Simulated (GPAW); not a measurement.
# SiC (P6_3mc) in GPAW: settings compared

One crystal, SiC, is run at these levels: MS2, PBEsol+D3(BJ); tasks: relaxation of cell and atoms.

Program: GPAW 26.7.0. These are calculated values, not measurements. Logs are shortened: lines on timing, memory, paths and dates and some standing lists are left out, and cuts for length are marked. The log counts tension as positive stress, the text compression.

## (1) The structure

Symmetry: P6_3mc, No. 186, hexagonal system. Conventional cell: a = 3.076 Å, b = 3.076 Å, c = 10.071 Å, α = 90.00°, β = 90.00°, γ = 120.00°. Around Si (site symmetry 3m) lie 4 C at 1.88 to 1.89 Å. Si (site symmetry 3m) has 4 C at 1.88 to 1.89 Å as nearest neighbours. C (site symmetry 3m) has 4 Si at 1.88 to 1.89 Å as nearest neighbours. C (site symmetry 3m) has 4 Si at 1.88 to 1.89 Å as nearest neighbours.

The cell is a database's computed one.

## (2) Relaxation of cell and atoms, MS2, target pressure 1 GPa, at which the enthalpy is minimised

Contents of run.py:

```python
from ase.filters import FrechetCellFilter
from ase.io import read, write
from ase.optimize import BFGS
from ase.units import GPa
from gpaw import GPAW, PW

atoms = read('SiC.xyz')

calc = GPAW(mode=PW(800),
            xc='MGGA_X_MS2+GGA_C_REGTPSS',
            kpts={'size': (6, 6, 2), 'gamma': True},
            occupations={'name': 'fermi-dirac', 'width': 0.05},
            nbands=32,
            convergence={'density': 1e-06, 'energy': 1e-06, 'eigenstates': 1e-10},
            maxiter=150,
            txt='gpaw.txt')
atoms.calc = calc
opt = BFGS(FrechetCellFilter(atoms, scalar_pressure=1 * GPa), trajectory='relax.traj', logfile='-')
done = opt.run(fmax=0.01, steps=40)
calc.write('gs.gpw')
write('result.traj', atoms)
print('Converged:', done)
print('Cell:', atoms.cell.cellpar().round(4))
print('Volume:', round(atoms.get_volume(), 4))
print(atoms.get_scaled_positions().round(5))
```

Contents of SiC.xyz:

```xyz
8
Lattice="3.0756941497 0.0000000000 0.0000000000 -1.5378470748 2.6636292679 0.0000000000 0.0000000000 0.0000000000 10.0706464800" Properties=species:S:1:pos:R:3 pbc="T T T"
Si     0.0000000000      0.0000000000      1.8922178766
Si     0.0000000000      0.0000000000      6.9275411166
Si    -0.0000000001      1.7757528454      4.4093517947
Si     1.5378470750      0.8878764225      9.4446750347
C      0.0000000000      0.0000000000      0.0046330009
C      0.0000000000      0.0000000000      5.0399562409
C     -0.0000000001      1.7757528454      2.5156735737
C      1.5378470750      0.8878764225      7.5509968137
```

Potentials or basis: GPAW PAW data sets (gpaw-data 1.2.1), pw.

Command:

```bash
OMP_NUM_THREADS=1 python run.py
```

gpaw.txt:

```text
__  _  _
 | _ |_)|_||  |
 |__||  | ||/\| - 26.7.0

Input parameters:
  mode=PW(ecut=800.0),
  convergence={'density': 1e-06, 'energy': 1e-06, 'eigenstates': 1e-10},
  kpts=MonkhorstPack(size=(6, 6, 2), gamma=True),
  maxiter=150,
  nbands=32,
  occupations=Occupations(name='fermi-dirac', width=0.05),
  xc=XC(name='MGGA_X_MS2+GGA_C_REGTPSS')

Diagonalizing LCAO Hamiltonian
Converting LCAO to pw mode

            Si

            C
       Si

         Si
       C

         C

       Si

       C

Atoms  # Å, Bohr magnetons
|   | symbol |         x |        y |        z |    initial magnetic moments |
|---|--------|-----------|----------|----------|-----------------------------|
| 0 |     Si |  0.000000 | 0.000000 | 1.892218 | ( 0.0000,  0.0000,  0.0000) |
| 1 |     Si |  0.000000 | 0.000000 | 6.927541 | ( 0.0000,  0.0000,  0.0000) |
| 2 |     Si | -0.000000 | 1.775753 | 4.409352 | ( 0.0000,  0.0000,  0.0000) |
| 3 |     Si |  1.537847 | 0.887876 | 9.444675 | ( 0.0000,  0.0000,  0.0000) |
| 4 |      C |  0.000000 | 0.000000 | 0.004633 | ( 0.0000,  0.0000,  0.0000) |
| 5 |      C |  0.000000 | 0.000000 | 5.039956 | ( 0.0000,  0.0000,  0.0000) |
| 6 |      C | -0.000000 | 1.775753 | 2.515674 | ( 0.0000,  0.0000,  0.0000) |
| 7 |      C |  1.537847 | 0.887876 | 7.550997 | ( 0.0000,  0.0000,  0.0000) |

Unit cell  # Å
| periodic |         x |        y |         z |   lengths |     angles |
|----------|-----------|----------|-----------|-----------|------------|
|      yes |  3.075694 | 0.000000 |  0.000000 |  3.075694 |  90.000000 |
|      yes | -1.537847 | 2.663629 |  0.000000 |  3.075694 |  90.000000 |
|      yes |  0.000000 | 0.000000 | 10.070646 | 10.070646 | 120.000000 |

Number of symmetries: 6
Symmetry operations  # r_c * U_cc + t_c -> r_c
|   | kind |            matrix            |
|---|------|------------------------------|
| 0 |  σ   |  1, 1, 0,  0,-1, 0,  0, 0, 1 |
| 1 |  E   |  1, 0, 0,  0, 1, 0,  0, 0, 1 |
| 2 |  C3  |  0, 1, 0, -1,-1, 0,  0, 0, 1 |
| 3 |  σ   |  0,-1, 0, -1, 0, 0,  0, 0, 1 |
| 4 |  σ   | -1, 0, 0,  1, 1, 0,  0, 0, 1 |
| 5 |  C3  | -1,-1, 0,  1, 0, 0,  0, 0, 1 |

BZ-sampling:
  Number of BZ points: 72
  Number of IBZ points: 14

  Monkhorst-Pack size: [6, 6, 2]
  Monkhorst-Pack shift: [0.08333333333333333, 0.08333333333333333, 0.25]

K-points  # in reciprocal-cell coordinates
|     |                                coordinates |     weight |
|-----|--------------------------------------------|------------|
|   0 | (  0.00000000,   0.00000000,   0.00000000) | 0.01388889 |
|   1 | (  0.00000000,   0.00000000,   0.50000000) | 0.01388889 |
|   2 | (  0.16666667,   0.00000000,   0.00000000) | 0.08333333 |
|   3 | (  0.16666667,   0.00000000,   0.50000000) | 0.08333333 |
|   4 | (  0.33333333,  -0.16666667,   0.00000000) | 0.08333333 |
|   5 | (  0.33333333,  -0.16666667,   0.50000000) | 0.08333333 |
|   6 | (  0.33333333,   0.00000000,   0.00000000) | 0.08333333 |
|   7 | (  0.33333333,   0.00000000,   0.50000000) | 0.08333333 |
|   8 | (  0.33333333,   0.33333333,   0.00000000) | 0.02777778 |
|   9 | (  0.33333333,   0.33333333,   0.50000000) | 0.02777778 |
| ... |                                            |            |
|  13 | (  0.50000000,   0.50000000,   0.50000000) | 0.04166667 |

Plane wave coefficients: 4263
Cutoff: 800.0 eV

Spin-components: 1 (collinear spins)
Bands:           32
Projectors:      40
Spin-degeneracy: 2
Datatype:        complex128

Parallelization:
  kpt:    1
  domain: 1
  band:   1

Density:
  Valence electrons: 32.0
  Components: 1
  Grid points: [21 21 70]
  Charge: 0.0  # |e|

Potential:
  Grid points: [21 21 70]

species:
  Si:
    name:    Silicon
    Z:       14.0
    valence: 4
    core:    10
    charge:  0.0  # [|e|]
    compensation charges:
      type: gauss
      rc: 0.33  # [Å]
      lmax: 2
    cutoffs:
      filter: 1.86  # [Å]
      core: 2.06  # [Å]
    projectors
    | kind |    occ | energy [eV] | rcut [Å] |
    |------|--------|-------------|----------|
    |   3s |  2.000 |     -10.812 |    1.058 |
    |   3p |  2.000 |      -4.081 |    1.058 |
    |    s |        |      16.399 |    1.058 |
    |    p |        |      23.130 |    1.058 |
    |    d |        |       0.000 |    1.058 |

    Using partial waves for Si as LCAO basis

  C:
    name:    Carbon
    Z:       6.0
    valence: 4
    core:    2
    charge:  0.0  # [|e|]
    compensation charges:
      type: gauss
      rc: 0.20  # [Å]
      lmax: 2
    cutoffs:
      filter: 1.14  # [Å]
      core: 1.14  # [Å]
    projectors
    | kind |    occ | energy [eV] | rcut [Å] |
    |------|--------|-------------|----------|
    |   2s |  2.000 |     -13.751 |    0.635 |
    |   2p |  2.000 |      -5.284 |    0.635 |
    |    s |        |      13.461 |    0.635 |
    |    p |        |      21.927 |    0.635 |
    |    d |        |       0.000 |    0.635 |

    Using partial waves for C as LCAO basis

Reference energy: -35655.889463  # eV

eigensolver:
  PPCG
  Converge bands: occupied
  niter=2

density mixing:
  MSR1-Mixer
  Pratt-step length: 0.05
  Maximum mixing coefficient: 0.75
  Old densities: 10
  SVD Regularization: 0.005
  Good broyden scale: 1.0
  Trust region scale: 1.0
  Backstep threshold: 4.0
  History deletion threshold: 6.0
  Fourier metric: weight=20.0, sigma=0.015

occupation numbers:
  Fermi-Dirac:
    width: 0.0500  # eV

poisson solver:
  ecut: 6400.0  # eV

xc functional:
  name: MGGA_X_MS2+GGA_C_REGTPSS with 2 nearest neighbor stencil

convergence criteria:
- Maximum integral of absolute [dens]ity change: 1e-06 electrons / valence electron
- Maximum [total energy] change in last 3 cyles: 1e-06 eV / valence electron
- Maximum integral of absolute [eigenst]ate change: 1e-10 eV^2 / valence electron
maximum number of iterations: 150

SCF iterations
|iter     | |      energy | eigst |  dens |
|---------|-|-------------|-------|-------|
|iter:   1| | -122.755413 | -0.07 |       |
|iter:   2| |  -85.884338 | -0.97 | -0.58 |
|iter:   3| |  -85.331355 | -0.18 | -0.62 |
|iter:   4| |  -84.269408 | -1.12 | -0.88 |
|iter:   5| |  -84.512490 | -2.46 | -1.28 |
|iter:   6| |  -84.514456 | -3.20 | -2.14 |
|iter:   7| |  -84.515390 | -4.29 | -2.49 |
|iter:   8| |  -84.515425 | -4.94 | -2.85 |
|iter:   9| |  -84.515439 | -6.60 | -3.64 |
|iter:  10| |  -84.515443c| -7.28 | -3.95 |
|iter:  11| |  -84.515443c| -8.47 | -4.58 |
|iter:  12| |  -84.515443c| -9.77 | -5.25 |
|iter:  13| |  -84.515443c|-11.34c| -6.14c|
[... 1011 lines left out ...]
density mixing:
  MSR1-Mixer
  Pratt-step length: 0.05
  Maximum mixing coefficient: 0.75
  Old densities: 10
  SVD Regularization: 0.005
  Good broyden scale: 1.0
  Trust region scale: 1.0
  Backstep threshold: 4.0
  History deletion threshold: 6.0
  Fourier metric: weight=20.0, sigma=0.015

occupation numbers:
  Fermi-Dirac:
    width: 0.0500  # eV

poisson solver:
  ecut: 6400.0  # eV

xc functional:
  name: MGGA_X_MS2+GGA_C_REGTPSS with 2 nearest neighbor stencil

convergence criteria:
- Maximum integral of absolute [dens]ity change: 1e-06 electrons / valence electron
- Maximum [total energy] change in last 3 cyles: 1e-06 eV / valence electron
- Maximum integral of absolute [eigenst]ate change: 1e-10 eV^2 / valence electron
maximum number of iterations: 150

SCF iterations
|iter     | |      energy | eigst |  dens |
|---------|-|-------------|-------|-------|
|iter:   1| | -145.682678 | -0.63 |       |
|iter:   2| |  -84.495684 | -0.90 | -1.44 |
|iter:   3| |  -84.517836 | -2.85 | -2.49 |
|iter:   4| |  -84.517516 | -4.77 | -2.59 |
|iter:   5| |  -84.517365 | -5.37 | -2.69 |
|iter:   6| |  -84.517349 | -5.90 | -2.86 |
|iter:   7| |  -84.517353c| -7.12 | -2.99 |
|iter:   8| |  -84.517346c| -6.25 | -3.04 |
|iter:   9| |  -84.517351c| -6.81 | -3.19 |
|iter:  10| |  -84.517355c| -6.70 | -3.36 |
|iter:  11| |  -84.517356c| -6.90 | -3.68 |
|iter:  12| |  -84.517357c| -7.06 | -3.54 |
|iter:  13| |  -84.517358c| -7.69 | -3.93 |
|iter:  14| |  -84.517359c| -8.90 | -4.57 |
|iter:  15| |  -84.517359c| -9.74 | -5.14 |
|iter:  16| |  -84.517359c|-11.24c| -6.04c|

Converged in 16 steps
Energy contributions relative to reference atoms: (reference = -35655.889463)

Energy contributions:
  Kinetic:          48.441794
  Coulomb:         -38.116231
  Zero:             -0.157104
  External:          0.000000
  Xc:              -94.685817
  Entropy:          -0.000000
  Spinorbit:         0.000000
  ----------------------------
  Free energy:     -84.517359
  Extrapolated:    -84.517359

dipole moment: (-12.722071, -22.035273, -11.758898)  # |e|*Ang

Fermi level: 9.374
Eigenvalues  # (at kpt = [0.000, 0.000, 0.000])
| band index |      eig [eV] | occ [0-2] |
|------------|---------------|-----------|
|          0 |        -7.986 |     2.000 |
|        ... |               |           |
|          8 |         6.898 |     2.000 |
|          9 |         7.363 |     2.000 |
|         10 |         7.364 |     2.000 |
|         11 |         7.526 |     2.000 |
|         12 |         7.526 |     2.000 |
|         13 |         8.057 |     2.000 |
[... 8 lines left out ...]
|         22 |        15.762 |     0.000 |
|         23 |        15.764 |     0.000 |
|        ... |               |           |
|         31 |        19.623 |     0.000 |

Gap: 2.546 eV
Transition (v -> c):
  (s=0, k=0, n=15, [0.00, 0.00, 0.00]) -> (s=0, k=12, n=16, [0.50, 0.50, 0.00])
Direct/indirect transitions are different
Direct gap: 3.686 eV
Transition at: (s=0, k=12, n=15, [0.50, 0.50, 0.00])

Stress tensor  # eV/Ang^3
|         x |         y |         z |
|-----------|-----------|-----------|
| -0.006208 |  0.000000 |  0.000000 |
|  0.000000 | -0.006208 | -0.000000 |
|  0.000000 | -0.000000 | -0.006179 |

Forces  # eV/Ang
|        x |        y |        z |
|----------|----------|----------|
|  0.00000 | -0.00000 |  0.00170 |  # Si   0
|  0.00000 |  0.00000 |  0.00170 |  # Si   1
| -0.00000 |  0.00000 | -0.00176 |  # Si   2
|  0.00000 | -0.00000 | -0.00176 |  # Si   3
|  0.00000 |  0.00000 | -0.00242 |  # C    4
| -0.00000 | -0.00000 | -0.00242 |  # C    5
| -0.00000 |  0.00000 |  0.00304 |  # C    6
| -0.00000 |  0.00000 |  0.00304 |  # C    7

# Writing to gs.gpw (mode='')
```

Wall time 17 min (1 thread of Arm Neoverse V1, shared host); peak memory 0.54 GiB.

What came out:

| Quantity | Value |
| --- | --- |
| Free energy | -84.5174 eV |
| Relaxed volume | 10.34 Å³/atom |
| Relaxed cell | a = 3.078 Å, b = 3.078 Å, c = 10.078 Å, α = 90.00°, β = 90.00°, γ = 120.00° |
| Space group after relaxing (to 0.05 Å) | P6_3mc (No. 186) |
| Energy change on relaxing (the enthalpy is what falls) | -0.2 meV/atom |
| Ionic steps | 5 |
| Pressure after relaxing | 1.0 GPa |
| Largest force after relaxing | 0.003 eV/Å |
| Band gap on the k mesh | 2.55 eV, indirect (least direct gap 3.69 eV) |

Forces in eV/Å, atoms in the order of the input:
```
Si   0.000  0.000  0.002
Si   0.000  0.000  0.002
Si   0.000  0.000 -0.002
Si   0.000  0.000 -0.002
C    0.000  0.000 -0.002
C    0.000  0.000 -0.002
C    0.000  0.000  0.003
C    0.000  0.000  0.003
```

The path:
```csv
step,energy change (eV),largest force (eV/Å),pressure (GPa),volume (Å³)
1,0.0000,0.0123,1.56,82.50
2,-0.0002,0.0056,1.52,82.52
3,-0.0014,0.0236,1.16,82.64
4,-0.0017,0.0173,1.07,82.68
5,-0.0019,0.0030,0.99,82.70
```

Final structure:
```xyz
8
Lattice="3.0782 0.0000 0.0000 -1.5391 2.6658 0.0000 0.0000 0.0000 10.0785" Properties=species:S:1:pos:R:3 pbc="T T T"
Si    0.0000    0.0000    1.8935
Si    0.0000    0.0000    6.9327
Si    0.0000    1.7772    4.4132
Si    1.5391    0.8886    9.4524
C     0.0000    0.0000    0.0049
C     0.0000    0.0000    5.0441
C     0.0000    1.7772    2.5173
C     1.5391    0.8886    7.5565
```

Caveat: the k mesh is coarse; the real-space grid changes only in steps as the cell moves; the PAW data sets were made with another functional, which shifts forces and pressure a little. A k mesh can miss the band edges.

## (3) Relaxation of cell and atoms, PBEsol+D3(BJ)

Contents of run.py:

```python
from ase.calculators.mixing import SumCalculator
from ase.filters import FrechetCellFilter
from ase.io import read, write
from ase.optimize import BFGS
from dftd3.ase import DFTD3
from gpaw import GPAW, PW, setup_paths

setup_paths.insert(0, '.')

atoms = read('SiC.xyz')

calc = GPAW(mode=PW(800),
            xc='PBEsol',
            kpts={'size': (6, 6, 2), 'gamma': True},
            occupations={'name': 'fermi-dirac', 'width': 0.05},
            nbands=32,
            convergence={'density': 1e-05, 'energy': 1e-05},
            maxiter=150,
            txt='gpaw.txt')
atoms.calc = SumCalculator([calc, DFTD3(method='pbesol', damping='d3bj')])
opt = BFGS(FrechetCellFilter(atoms), trajectory='relax.traj', logfile='-')
done = opt.run(fmax=0.01, steps=60)
calc.write('gs.gpw')
write('result.traj', atoms)
print('Converged:', done)
print('Cell:', atoms.cell.cellpar().round(4))
print('Volume:', round(atoms.get_volume(), 4))
print(atoms.get_scaled_positions().round(5))
```

SiC.xyz is that of step 2.

Potentials or basis: PAW data sets generated in the run's folder for this functional, pw.

Command:

```bash
gpaw-setup -f PBEsol C Si
OMP_NUM_THREADS=1 python run.py
```

Run time: 1.7 min. Hardware: 1 thread of Arm Neoverse V1, shared host; peak memory 0.27 GiB.

Results (log left out):

| Item | Value |
| --- | --- |
| Free energy | -65.3796 eV |
| Relaxed volume | 10.21 Å³/atom |
| Relaxed cell | a = 3.066 Å, b = 3.066 Å, c = 10.036 Å, α = 90.00°, β = 90.00°, γ = 120.00° |
| Space group after relaxing (to 0.05 Å) | P6_3mc (No. 186) |
| Energy gained by relaxing | 0.5 meV/atom |
| Ionic steps | 3 |
| Pressure after relaxing | 0.0 GPa |
| Largest force after relaxing | 0.008 eV/Å |
| Band gap on the k mesh | 2.11 eV, indirect (least direct gap 3.24 eV) |
| Dispersion energy per atom | -0.245 eV |

Forces in eV/Å, atoms in the order of the input:
```
Si   0.000  0.000 -0.008
Si   0.000  0.000 -0.008
Si   0.000  0.000 -0.002
Si   0.000  0.000 -0.002
C    0.000  0.000  0.007
C    0.000  0.000  0.007
C    0.000  0.000  0.004
C    0.000  0.000  0.004
```

Stress tensor (GPa, compression positive):
```
 0.06  0.00  0.00
 0.00  0.06  0.00
 0.00  0.00 -0.08
```

The path:
```
step  energy change (eV)  largest force (eV/Å)  pressure (GPa)  volume (Å³)
   1              0.0000                0.0037           -2.14        82.50
   2             -0.0007                0.0022           -1.98        82.44
   3             -0.0042                0.0080            0.01        81.72
```

Final structure:
```xyz
8
Lattice="3.0663 0.0000 0.0000 -1.5332 2.6555 0.0000 0.0000 0.0000 10.0359" Properties=species:S:1:pos:R:3 pbc="T T T"
Si    0.0000    0.0000    1.8861
Si    0.0000    0.0000    6.9041
Si    0.0000    1.7703    4.3942
Si    1.5332    0.8852    9.4122
C     0.0000    0.0000    0.0042
C     0.0000    0.0000    5.0222
C     0.0000    1.7703    2.5068
C     1.5332    0.8852    7.5247
```

Levels at points of the mesh, in eV from the valence-band top:
```
           k point  band 14  band 15  band 16  band 17  band 18  band 19
(0.00, 0.00, 0.00)    -0.05     0.00     0.00     5.13     5.71     6.36
(0.00, 0.00, 0.50)    -0.21    -0.21    -0.21     5.34     5.34     6.82
(0.50, 0.50, 0.00)    -2.24    -1.60    -1.13     2.11     2.24     4.14
(0.50, 0.50, 0.50)    -2.55    -1.57    -1.57     2.53     2.53     4.13
```

Caveat: the k mesh is coarse; the real-space grid changes only in steps as the cell moves. PBEsol gaps usually lie below the measured ones, often by a third to a half.
